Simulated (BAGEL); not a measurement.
# C3H6O (SMILES CC(C)=O) at RI-MP2/cc-pVDZ (density fitting with qzvpp-jkfit)

Aim: the energy change on altering one bond length of C3H6O at RI-MP2/cc-pVDZ (density fitting with qzvpp-jkfit), from 2 runs. 

Program for the calculation: BAGEL 1.2.2.

3 further runs of the same task are left out: 3 set aside as unsound or not needed. Runs told in other sessions of the task aren't counted.

**Experimental background.**

The most precise data for acetone, $\mathrm{CH_3C(O)CH_3}$, are its rotational constants. For the ground vibrational state of the main isotopologue, $A = 10165.21778(28)$, $B = 8515.16307(25)$ and $C = 4910.19878(21)$ MHz, quoted from earlier work [2]. For $\mathrm{^{13}CH_3C(O)CH_3}$, millimetre and submillimetre absorption of an enriched gas sample gave $A = 10083.03346(8)$, $B = 8277.506507(96)$ and $C = 4811.468723(58)$ MHz, in a fit reaching 1100 GHz [2]. Both sets come from the ERHAM internal-rotation model in A-reduction, with standard errors in parentheses [2]. The substitution lowers $A$, $B$ and $C$ by 82.2, 237.7 and 98.7 MHz; a calculated geometry should reproduce these differences closely, with no change in its electronic energy surface.

Two torsionally excited states of the main isotopologue were fitted from room-temperature spectra; the constants are effective ones, and the authors advise caution with the excited-state model [1]. For $v_{12}=1$, $A = 10177.0066(33)$, $B = 8502.9735(21)$ and $C = 4910.3451(15)$ MHz [1]. For $v_{17}=1$, $A = 10191.123(98)$ and $B = 8480.859(81)$ MHz [1]. Relative to the ground state, $A$ rises by 11.8 and 25.9 MHz and $B$ falls by 12.2 and 34.3 MHz, so a single torsional quantum moves these constants by far more than the fitting errors.

The dipole moment is $2.93 \pm 0.03$ D along the $b$ inertial axis, an earlier result that two papers quote [1][2]. As this is the only nonzero component [2], it can be compared directly with a calculated total moment. The effective barrier to methyl internal rotation, derived in earlier work for the main isotopologue, is $249.232\ \mathrm{cm^{-1}}$ [2].

The vibrational data are coarser. Acetone vapour in humid air absorbs near 2970, 1735, 1435, 1365, 1217 and $1092\ \mathrm{cm^{-1}}$, an attribution that rests on a database [4]. A peak at $1738\ \mathrm{cm^{-1}}$, which emerged when 2-propanol was heated over alumina, was assigned to the C=O stretch of acetone [5]. It agrees with the 1735 band to $3\ \mathrm{cm^{-1}}$.

Acetone diluted 1:10 in porous $\mathrm{N_2}$ ice at 11 K, measured by FTIR transmission before irradiation, has its C=O stretch at $1710.9\ \mathrm{cm^{-1}}$ [3]. This is 24 to $27\ \mathrm{cm^{-1}}$ below the gas values, probably because of the surroundings, so the gas values are the better reference for a free molecule. Other bands of the ice include the $\mathrm{CC_2}$ symmetric and antisymmetric stretches at 791.8 and $1229.0\ \mathrm{cm^{-1}}$, $\mathrm{CH_3}$ rocking at 871.3, 897.9 and $1096.8\ \mathrm{cm^{-1}}$, and asymmetric $\mathrm{CH_3}$ stretches at 2970.2 and $3006.3\ \mathrm{cm^{-1}}$ [3]. Bands at 1366.2 and $1419.7\ \mathrm{cm^{-1}}$ are both assigned to symmetric $\mathrm{CH_3}$ deformation [3]; for the second this is unusual, since acetone bands above $1400\ \mathrm{cm^{-1}}$ normally belong to asymmetric deformations.

A static calculation yields equilibrium rotational constants, which differ from the ground-state ones by up to about 1 %, and harmonic wavenumbers, which lie above the observed fundamentals by roughly $30\ \mathrm{cm^{-1}}$ for C=O and by some 4 % for the C–H stretches.

Sources

[1] "Laboratory rotational spectroscopy of isotopic acetone, CH$_3^{13}$C(O)CH$_3$ and $^{13}$CH$_3$C(O)CH$_3$, and astronomical search in Sagittarius B2(N2)" (2019, arXiv:1907.08073)
[2] "LLWP -- A new Loomis-Wood Software at the Example of Acetone-13C1" (2022, arXiv:2207.13953)
[3] "Chemical reactions in the nitrogen-acetone ice induced by cosmic ray analogs: relevance for the Solar System" (2017, arXiv:1712.01829)
[4] "In situ IR spectroscopy data and effect of the operational parameters on the photocatalytic activity of N-doped TiO2" (2019, doi:10.1016/j.dib.2019.103917)
[5] "Na-Influenced Bulk and Surface Properties of the So-Called Iota(ι)-Alumina: Spectroscopy and Microscopy Studies" (2021, doi:10.3389/fchem.2021.633877)

The runs below aren't set against these values.

## (1) The system as given

C3H6O has 10 atoms, charge 0, and is taken as a singlet. SMILES: `CC(C)=O`. The shape is that of a PBE0-D4/def2-TZVP optimisation.

Bond lengths: C1–C2 1.506 Å, C2–C3 1.506 Å, C2–O4 1.206 Å, C1–H5 1.093 Å, C1–H6 1.094 Å, C1–H7 1.088 Å, C3–H8 1.094 Å, C3–H9 1.088 Å, C3–H10 1.093 Å. Some angles: C1–C2–C3 116.4°, C1–C2–O4 121.8°, C3–C2–O4 121.8°, C2–C1–H5 110.6°, C2–C1–H6 109.7°, C2–C1–H7 110.1°, C2–C3–H8 109.7°, C2–C3–H9 110.1°, C2–C3–H10 110.6°, H5–C1–H6 106.8°.

## (2) The energy at RI-MP2/cc-pVDZ (density fitting with qzvpp-jkfit)

input.json

```json
{ "bagel" : [

{
  "title" : "molecule",
  "basis" : "cc-pvdz.json",
  "df_basis" : "qzvpp-jkfit",
  "angstrom" : "true",
  "geometry" : [
    { "atom" : "C", "xyz" : [      -0.763500,       0.843700,      -0.605500 ] },
    { "atom" : "C", "xyz" : [       0.498000,       0.046700,      -0.400600 ] },
    { "atom" : "C", "xyz" : [       0.525100,      -0.866200,       0.797100 ] },
    { "atom" : "O", "xyz" : [       1.435000,       0.134800,      -1.154100 ] },
    { "atom" : "H", "xyz" : [      -1.637300,       0.186500,      -0.611300 ] },
    { "atom" : "H", "xyz" : [      -0.898500,       1.540800,       0.227000 ] },
    { "atom" : "H", "xyz" : [      -0.707800,       1.399400,      -1.539600 ] },
    { "atom" : "H", "xyz" : [      -0.233900,      -1.646100,       0.683600 ] },
    { "atom" : "H", "xyz" : [       1.506700,      -1.325600,       0.895800 ] },
    { "atom" : "H", "xyz" : [       0.276100,      -0.314000,       1.707400 ] }
  ]
},

{ "title" : "hf" },

{ "title" : "mp2", "ncore" : 4 }

]}
```

The basis set cc-pVDZ is read from a file made from the Basis Set Exchange's data (not shown).

Command:

```bash
$ BAGEL_NUM_THREADS=1 BAGEL input.json > input.out
```

Log:

```text
* using 1 threads per process

  ===============================================================
  ===============================================================

  *** Geometry ***

  { "atom" : "C", "xyz" : [     -1.442806,      1.594362,     -1.144229 ] },
  { "atom" : "C", "xyz" : [      0.941084,      0.088250,     -0.757024 ] },
  { "atom" : "C", "xyz" : [      0.992295,     -1.636881,      1.506301 ] },
  { "atom" : "O", "xyz" : [      2.711757,      0.254735,     -2.180933 ] },
  { "atom" : "H", "xyz" : [     -3.094049,      0.352434,     -1.155190 ] },
  { "atom" : "H", "xyz" : [     -1.697919,      2.911690,      0.428968 ] },
  { "atom" : "H", "xyz" : [     -1.337548,      2.644483,     -2.909422 ] },
  { "atom" : "H", "xyz" : [     -0.442007,     -3.110678,      1.291817 ] },
  { "atom" : "H", "xyz" : [      2.847250,     -2.505021,      1.692817 ] },
  { "atom" : "H", "xyz" : [      0.521753,     -0.593374,      3.226518 ] },

  Number of auxiliary basis functions:      410

  Since a DF basis is specified, we compute 2- and 3-index integrals:
    o Being stored without compression. Storage requirement is 0.024 GB

  Number of basis functions:       86
  Number of electrons      :       32

    * METHOD: MOLECULE                             0.19

  *** RHF ***

  === Nuclear Repulsion ===
   119.9187136034

      * DIIS with orbital gradients will be used.

  === RHF iteration (cc-pvdz.json) ===
      0       -191.74159827          0.01602085           0.05
      1       -191.90057550          0.01056932           0.05
      2       -191.97234511          0.00252545           0.05
      3       -191.97688987          0.00090304           0.05
      4       -191.97750768          0.00016503           0.05
      5       -191.97756934          0.00006178           0.05
      6       -191.97757843          0.00001522           0.05
      7       -191.97757879          0.00000356           0.05
      8       -191.97757881          0.00000133           0.05
      9       -191.97757881          0.00000032           0.05
     10       -191.97757881          0.00000009           0.05
     11       -191.97757881          0.00000004           0.05
     12       -191.97757881          0.00000002           0.05
     13       -191.97757881          0.00000001           0.05
    * SCF iteration converged.

    * Permanent dipole moment:
           (    0.966259,     0.090710,    -0.777168) a.u.

    * METHOD: HF                                   0.82

  *** RHF ***

  === Nuclear Repulsion ===
   119.9187136034

      * DIIS with orbital gradients will be used.

  === RHF iteration (cc-pvdz.json) ===
      0       -191.97757881          0.00000000           0.05
    * SCF iteration converged.

    * Permanent dipole moment:
           (    0.966259,     0.090710,    -0.777168) a.u.

  === DF-MP2 calculation ===

    * freezing 4 orbitals
    * 3-index integral transformation done
    * assembly done

      MP2 correlation energy:   -0.5981202719      0.05

      MP2 total energy:       -192.5756990833

    * METHOD: MP2                                  0.17

  ===============================================================
```

Run time: 1.3 s. Hardware: 1 thread of Arm Neoverse V1, shared host.

## (3) The distorted shape at the same level

input.json

```json
{ "bagel": [

{
  "title": "molecule",
  "basis": "cc-pvdz.json",
  "df_basis": "qzvpp-jkfit",
  "angstrom": true,
  "geometry": [
    { "atom": "C", "xyz": [   -1.141923,    1.082783,   -0.666966 ] },
    { "atom": "C", "xyz": [    0.498000,    0.046700,   -0.400600 ] },
    { "atom": "C", "xyz": [    0.525100,   -0.866200,    0.797100 ] },
    { "atom": "O", "xyz": [    1.435000,    0.134800,   -1.154100 ] },
    { "atom": "H", "xyz": [   -2.015723,    0.425583,   -0.672766 ] },
    { "atom": "H", "xyz": [   -1.276923,    1.779883,    0.165534 ] },
    { "atom": "H", "xyz": [   -1.086223,    1.638483,   -1.601066 ] },
    { "atom": "H", "xyz": [   -0.233900,   -1.646100,    0.683600 ] },
    { "atom": "H", "xyz": [    1.506700,   -1.325600,    0.895800 ] },
    { "atom": "H", "xyz": [    0.276100,   -0.314000,    1.707400 ] }
  ]
},
{
  "title": "hf"
},
{
  "title": "mp2",
  "ncore": 4
}

]}
```

The basis set cc-pVDZ is read from a file made from the Basis Set Exchange's data (not shown).

Command:

```bash
$ BAGEL_NUM_THREADS=1 BAGEL input.json > input.out
```

Log:

```text
* using 1 threads per process

  ===============================================================
  ===============================================================

  *** Geometry ***

  { "atom" : "C", "xyz" : [     -2.157922,      2.046163,     -1.260383 ] },
  { "atom" : "C", "xyz" : [      0.941084,      0.088250,     -0.757024 ] },
  { "atom" : "C", "xyz" : [      0.992295,     -1.636881,      1.506301 ] },
  { "atom" : "O", "xyz" : [      2.711757,      0.254735,     -2.180933 ] },
  { "atom" : "H", "xyz" : [     -3.809164,      0.804235,     -1.271343 ] },
  { "atom" : "H", "xyz" : [     -2.413035,      3.363491,      0.312814 ] },
  { "atom" : "H", "xyz" : [     -2.052664,      3.096284,     -3.025576 ] },
  { "atom" : "H", "xyz" : [     -0.442007,     -3.110678,      1.291817 ] },
  { "atom" : "H", "xyz" : [      2.847250,     -2.505021,      1.692817 ] },
  { "atom" : "H", "xyz" : [      0.521753,     -0.593374,      3.226518 ] },

  Number of auxiliary basis functions:      410

  Since a DF basis is specified, we compute 2- and 3-index integrals:
    o Being stored without compression. Storage requirement is 0.024 GB

  Number of basis functions:       86
  Number of electrons      :       32

    * METHOD: MOLECULE                             0.21

  *** RHF ***

  === Nuclear Repulsion ===
   112.3157520505

      * DIIS with orbital gradients will be used.

  === RHF iteration (cc-pvdz.json) ===
      0       -191.68475874          0.01687949           0.05
      1       -191.82562154          0.01211328           0.05
      2       -191.91569522          0.00256444           0.05
      3       -191.92040092          0.00084083           0.05
      4       -191.92113793          0.00023102           0.05
      5       -191.92122863          0.00009672           0.05
      6       -191.92124745          0.00005881           0.05
      7       -191.92125335          0.00001100           0.05
      8       -191.92125348          0.00000534           0.05
      9       -191.92125350          0.00000142           0.05
     10       -191.92125350          0.00000048           0.05
     11       -191.92125350          0.00000017           0.05
     12       -191.92125350          0.00000006           0.05
     13       -191.92125350          0.00000002           0.05
     14       -191.92125350          0.00000001           0.05
     15       -191.92125350          0.00000001           0.05
    * SCF iteration converged.

    * Permanent dipole moment:
           (    0.818128,     0.198757,    -0.816185) a.u.

    * METHOD: HF                                   0.98

  *** RHF ***

  === Nuclear Repulsion ===
   112.3157520505

      * DIIS with orbital gradients will be used.

  === RHF iteration (cc-pvdz.json) ===
      0       -191.92125350          0.00000000           0.05
    * SCF iteration converged.

    * Permanent dipole moment:
           (    0.818128,     0.198756,    -0.816185) a.u.

  === DF-MP2 calculation ===

    * freezing 4 orbitals
    * 3-index integral transformation done
    * assembly done

      MP2 correlation energy:   -0.6082837992      0.05

      MP2 total energy:       -192.5295372974

    * METHOD: MP2                                  0.16

  ===============================================================
```

It took 1.5 s on 1 thread of Arm Neoverse V1, shared host.

## (4) Summary of results

At RI-MP2/cc-pVDZ (density fitting with qzvpp-jkfit), 4 core orbitals frozen:

| quantity | value |
| --- | --- |
| first shape: total energy | -192.57570 Eh |
| first shape: correlation energy (4 core orbitals frozen) | -598.1 mEh |
| distorted shape: total energy | -192.52954 Eh |
| distorted shape: correlation energy (4 core orbitals frozen) | -608.3 mEh |
| energy change with the C1–C2 bond stretched from 1.506 to 1.958 Å | 1.256 eV |

In words: With the C1–C2 bond stretched from 1.506 to 1.958 Å the energy rises by 1.26 eV (121 kJ/mol). The first shape isn't relaxed at this level, so the change isn't measured from a minimum.
